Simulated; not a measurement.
**BaAg$_{2}$GeSe$_{4}$ from LDA upwards**

The starting cell is an entry of the Crystallography Open Database (2001):

```
Ba Ag Ge Se
1.0
    -3.52900    3.63150    4.12650
     3.52900   -3.63150    4.12650
     3.52900    3.63150   -4.12650
Ba Ag Ge Se
1 2 1 4
Cartesian
  0.0000 0.0000 0.0000
  0.0000 3.6315 1.7265
  3.5290 0.0000 2.4000
  0.0000 0.0000 4.1265
  1.3622 1.3872 5.4490
  2.1668 2.2443 1.3225
  1.3622 -1.3872 2.8040
  2.1668 5.0187 -1.3225
```

Atoms and cell were relaxed at zero pressure with plane-wave PAW DFT (one set of PAW datasets, made under PBE, for all functionals; 420 eV; 5×5×5 Γ-centred mesh, fermi-dirac occupations of width 0.100 eV; no spin polarisation, no spin-orbit coupling, no dispersion correction), keeping the symmetry (I222, No. 23).

**Question.** Which functional gives the smallest cell, and how wide is the spread?

**Answer.** The relaxed conventional cells:

```tsv
functional	a (Å)	b (Å)	c (Å)	volume (Å³/atom)	formation energy (eV/atom)
LDA	6.937	7.074	8.090	24.81	-0.685
PBEsol	6.984	7.214	8.202	25.83	-0.697
PBE	7.053	7.499	8.441	27.90	-0.727
the entry	7.058	7.263	8.253	26.44	–
```

LDA gives the smallest volume and PBE the largest, 12.5 % more, the usual order, since LDA overbinds and PBE's gradient terms loosen the lattice. Against the entry's volume: LDA -6.2 %, PBEsol -2.3 %, PBE +5.5 %; PBEsol comes nearest. The axis b stretches most from LDA to PBE (6.0 %), so it is the softest direction. The formation energies span 0.04 eV an atom, lowest under PBE.

Caveats: each relaxation keeps the start's symmetry, so a distorted cell may lie lower; computed cells are at 0 K with fixed nuclei, while the entry holds thermal expansion, often some tenths of a per cent in volume and more in soft crystals; formation energies are at zero smearing against the elements' usual phases under the same functional, gases as free molecules, uncorrected.

Cost: 4 timed runs behind this (inputs of 8 atoms) took 3.3 to 4.3 min of wall time each, on 2 threads of Arm Neoverse V1. Launch command: `dft run input.yaml --threads 2 --pin off --max-ram 5632MiB --backend cpu --events-out ev --progress --plain --runs-dir out`. The hosts were shared, so the times are rough. The program was a development build.
